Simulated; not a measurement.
# Sc₃InN: what symmetry allows forces and stress to be

```yaml
crystal:
  lattice:
    - [4.54771, 0.00000, 0.00000]
    - [0.00000, 4.54771, 0.00000]
    - [0.00000, 0.00000, 4.68115]
  atoms:
    - { symbol: Sc, position: [0.50000, 0.50000, 0.00000] }
    - { symbol: Sc, position: [0.00000, 0.50000, 0.46445] }
    - { symbol: Sc, position: [0.50000, 0.00000, 0.53555] }
    - { symbol: In, position: [0.00000, 0.00000, 0.00000] }
    - { symbol: N, position: [0.50000, 0.50000, 0.50000] }
```

These are results of an electronic-structure code, DFT PBE, scalar-relativistic, plane waves, PAW, not measurements.

Settings: cutoff 420 eV, Γ-centred mesh 8×8×8 on the computed 5-atom cell, Gaussian smearing of 0.10 eV; no spin polarisation.

This distorted cell has space group P-4m2, with 8 operations.

Question: Without a calculation: in which directions can each atom feel a force?

Answer: A force must be left unchanged by every operation that keeps its atom in place, so it lies in the space that those operations leave fixed. Atoms that the group maps onto each other feel forces of one size.
```tsv
atom	site symmetry	operations at the site	equivalent to atom	allowed force (Cartesian)
Sc1	-4m2	8	1	none
Sc2	2mm.	4	2	along (0.00, 0.00, 1.00)
Sc3	2mm.	4	2	along (0.00, 0.00, 1.00)
In4	-4m2	8	4	none
N5	-4m2	8	5	none
```

That leaves 1 independent force component of 15. A relaxation in this cell that keeps the symmetry moves the atoms in these directions alone.

Question: And the stress tensor?

Answer: It must be invariant under the point group, which leaves 2 independent components: yz, xz, xy vanish; xx = yy.

Question: Do the computed values obey this?

Answer: Yes. Forces (eV/Å):
```
Sc1  0.000  0.000  0.000
Sc2  0.000  0.000  1.090
Sc3  0.000  0.000 -1.090
In4  0.000  0.000  0.000
N5   0.000  0.000  0.000
```

Stress (GPa, compression positive, xx yy zz yz xz xy): -5.68 -5.68 -8.67 0.00 0.00 0.00. The program imposes the same operations on density, forces and stress, so this confirms the analysis and is no independent test of the calculation.

Spin polarisation was left out, and a magnetic state may lie lower.

The PBE single point behind this (5 atoms in its input) took 49 s (wall time) on one thread (processor not recorded). The command was `dft run input.yaml --threads 1 --pin off --max-ram 1331MiB --backend cpu --events-out ev --progress --plain --runs-dir out`. The program was a development build.
